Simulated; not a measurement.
# LaNiO3 (R-3c): equation of state

The task here is to estimate one member of a computed series from the others.

Program: an electronic-structure code. Level of theory: DFT PBE, scalar-relativistic, plane waves, PAW. These are calculated values, not measurements.

1 further run of the same task is left out (it didn't finish).

**The system as given**

Symmetry: R-3c, No. 167, trigonal system. The conventional cell has a = 5.504 Å, b = 5.504 Å, c = 13.109 Å, α = 90.00°, β = 90.00°, γ = 120.00°. La (site symmetry 32) is surrounded by 9 O at 2.44 to 2.72 Å. Ni (site symmetry -3) is surrounded by 6 O at 1.95 Å. O (site symmetry 2) has 2 Ni at 1.95 Å and 3 La at 2.44 to 2.72 Å as nearest neighbours.

Structure file:

```
CELL_PARAMETERS angstrom
2.75203 1.58888 4.36956
-2.75203 1.58888 4.36956
0.00000 -3.17777 4.36956
ATOMIC_POSITIONS crystal
La 0.25000 0.25000 0.25000
La 0.75000 0.75000 0.75000
Ni 0.00000 0.00000 0.00000
Ni 0.50000 0.50000 0.50000
O 0.80709 0.69291 0.25000
O 0.25000 0.80709 0.69291
O 0.69291 0.25000 0.80709
O 0.19291 0.30709 0.75000
O 0.75000 0.19291 0.30709
O 0.30709 0.75000 0.19291
```

This cell comes from an earlier session at PBE: 11.464 Å³/atom at 0.00 GPa, on a 6×6×6 mesh.

Volume factors to run: 0.980, 1.020, 0.960, 1.040, 1.070, 1.100, 0.945.

The first run:

Input file input.yaml:

```yaml
crystal:
  lattice:
    - [2.7335588101, 1.5782209149, 4.3402334897]
    - [-2.7335588101, 1.5782209149, 4.3402334897]
    - [0.0, -3.1564418297, 4.3402334898]
  atoms:
    - { symbol: La, position: [0.25, 0.25, 0.25] }
    - { symbol: La, position: [0.75, 0.75, 0.75] }
    - { symbol: Ni, position: [0.0, 0.0, 0.0], spin: 0.4 }
    - { symbol: Ni, position: [0.5, 0.5, 0.5], spin: 0.4 }
    - { symbol: O, position: [0.8070862042, 0.6929137958, 0.25] }
    - { symbol: O, position: [0.25, 0.8070862042, 0.6929137958] }
    - { symbol: O, position: [0.6929137958, 0.25, 0.8070862042] }
    - { symbol: O, position: [0.1929137958, 0.3070862042, 0.75] }
    - { symbol: O, position: [0.75, 0.1929137958, 0.3070862042] }
    - { symbol: O, position: [0.3070862042, 0.75, 0.1929137958] }
basis:
  ecutwfc: 420
  ecutrho_ratio: 4
kpoints:
  mp_grid: { grid: [6, 6, 6] }
hamiltonian:
  xc: pbe
scf:
  occupations: { method: gaussian, width: 0.05 }
output:
  forces: true
  stress: true
  eigenvalues: true
  populations: true
magnetization:
  spin_polarized: true
relax:
  f_tol: 0.01
  max_steps: 40
  cell: { stress_tol: 0.1, fix: [volume] }
```

On the command line:

```
dft run input.yaml --threads 4 --pin off --max-ram 8192MiB --backend cpu --events-out ev --progress --plain --runs-dir out
```

Steps of the session up to this table: Volume × 0.980; At 1.020 of the relaxed volume; Volume × 0.960; Volume × 1.040; Volume × 1.070; At 1.100 of the relaxed volume; Volume × 0.945.

One table of the session follows, with a row left open; its other results are not shown here.

It belongs to the step «The fit». 

```
volume (Å³/atom)  energy (meV/atom)  pressure (GPa)  moment of atom 3 (μB)
          10.833              20.20           10.82                   0.33
          11.005              10.37            7.54                   0.34
          11.235                  ?               ?                      ?
          11.464               0.00            0.00                   0.36
          11.693               2.34           -3.15                   0.38
          11.923               8.99           -5.99                   0.40
          12.266              24.25           -8.99                   0.72
          12.610              47.09          -12.16                   0.73
```

Q: Estimate the row for volume (Å³/atom) = 11.235 from the others.

Worked estimate for «energy (meV/atom)». A straight line through the neighbours (11.005, 10.37) and (11.464, 0.00) gives 10.37 + (0.00 − 10.37) × (11.235 − 11.005) / (11.464 − 11.005) = 5.17; a parabola fitted to 4 rows on both sides gives 2.53.

**Answer.** energy (meV/atom): 2.49; pressure (GPa): 3.56; moment of atom 3 (μB): 0.35. In «energy (meV/atom)» the line misses by +2.68 and the parabola by +0.04.

Limits of these values: Warnings in the runs' records: stability check not made.

Cost: 8 of the runs behind this (inputs of 10 atoms) took 36 to 86 s of wall time each (median 41 s), on 4 threads of Arm Neoverse V2. The hosts were shared, so the times are rough. The program was a development build.
